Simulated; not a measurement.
## Local coordination and C_Q of ⁴³Ca

Method: Kohn–Sham DFT, PBE, plane waves and PAW, scalar-relativistic, 420 eV cutoff. Q = -40.80 mb (Pyykkö 2018), I = 7/2. The cells come from the COD and the Materials Project (computed, not necessarily observed phases), with the atoms as given or relaxed (PBE, cell held). Forces reach 0.4 eV/Å in them. Spin–orbit coupling is left out, which moves gradients at and beside heavy atoms (Ba) by some per cent and at some sites by far more. At most two sites a crystal are listed; metals, magnetic cells and gradients under 0.03 × 10²¹ V/m² (0.12 where the gap is under 1 eV) that symmetry doesn't force to zero are left out, and those under about 0.1 are uncertain even in sign.

| crystal | space group | first shell of Ca | C_Q (MHz) | η |
| --- | --- | --- | --- | --- |
| Ba3Ca2Si2N6 | C2/c | 5 N at 2.37–2.84 Å | ? | ? |
| CaGeP2O8 | C2/c | 6 O at 2.41–2.56 Å; also 2 O at 2.92 Å | ? | ? |
| CaH8Cl2O4 | P-1 | 4 O at 2.34–2.51 Å, 3 Cl at 2.91–2.92 Å | -2.17 | 0.45 |
| Ca2Ga2SiO7 | P2_1 | 8 O at 2.41–2.97 Å | 2.69 | 0.45 |
| Ca2Ga2SiO7 | P2_1 | 8 O at 2.38–3.03 Å | 3.34 | 0.32 |
| SrCaMgSi2O7 | P2_1 | 8 O at 2.41–2.86 Å | 2.48 | 0.17 |
| CaH12Cl2O6 | P321 | 9 O at 2.45–2.60 Å | -0.459 | 0.00 |

Q: Estimate the withheld values.

A: Ba3Ca2Si2N6 (5 N at 2.37–2.84 Å): C_Q = -5.14 MHz, η = 0.42; CaGeP2O8 (6 O at 2.41–2.56 Å; also 2 O at 2.92 Å): C_Q = 3.42 MHz, η = 0.75.

Time and hardware: 6 timed runs behind this (inputs of 21 to 30 atoms) needed 36 s to 1.7 min of wall time each (median 43 s), on one thread of various AMD EPYC and Intel Xeon processors. Launch command: `dft run input.yaml --threads 1 --pin off --max-ram 2560MiB --backend cpu --events-out ev --progress --plain --runs-dir out`. The hosts were shared with other jobs. The program was a development build.
